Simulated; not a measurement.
**LaNi2P2: the effect of target pressure**

The system is LaNi2P2.

```xyz
5
Lattice="-2.0035 2.0035 4.8160 2.0035 -2.0035 4.8160 2.0035 2.0035 -4.8160" Properties=species:S:1:pos:R:3 pbc="T T T"
La    0.0000    0.0000    0.0000
Ni    2.0035    0.0000    2.4080
Ni    0.0000    2.0035    2.4080
P     0.0000    0.0000    6.0104
P     0.0000    0.0000    3.6216
```

Alike in all runs:

```yaml
Program: an electronic-structure code
Task: relaxation of cell and atoms
Functional: PBE
Potentials_or_basis: built-in PAW
Cutoff: "420 eV (not typed: the program's choice for these potentials)"
k_mesh: 9 × 9 × 9
Occupations: fermi-dirac, width 0.05 eV
Spin: collinear spin, ferromagnetic start
Starting_moments: "[0.0, 1.0, 1.0, 0.0, 0.0] μB"
```

Each run relaxes the cell or the atoms first.

Problem. One run gave: relaxed volume 15.30 Å³/atom. Which target pressure did it use?
A. 30 GPa
B. 5 GPa
C. 2 GPa
D. 20 GPa
E. 10 GPa

Solution. C.

```csv
target pressure,relaxed volume (Å³/atom)
0 GPa,15.55
2 GPa,15.30
5 GPa,14.97
10 GPa,14.50
20 GPa,13.78
30 GPa,13.22
```

Caveats: the plane-wave basis is chosen anew once the cell has moved, so the energies of steps on either side of that aren't comparable; the starting moments weren't kept.

Timing: 6 timed runs behind this (PBE cell relaxation; inputs of 5 atoms) needed 2.1 to 2.5 min of wall time each (median 2.3 min), on 2 threads of Arm Neoverse V1. Launch command: `dft run input.yaml --threads 2 --pin off --max-ram 5632MiB --backend cpu --events-out ev --progress --plain --runs-dir out`. The hosts were shared, so the times are rough. The program was a development build.
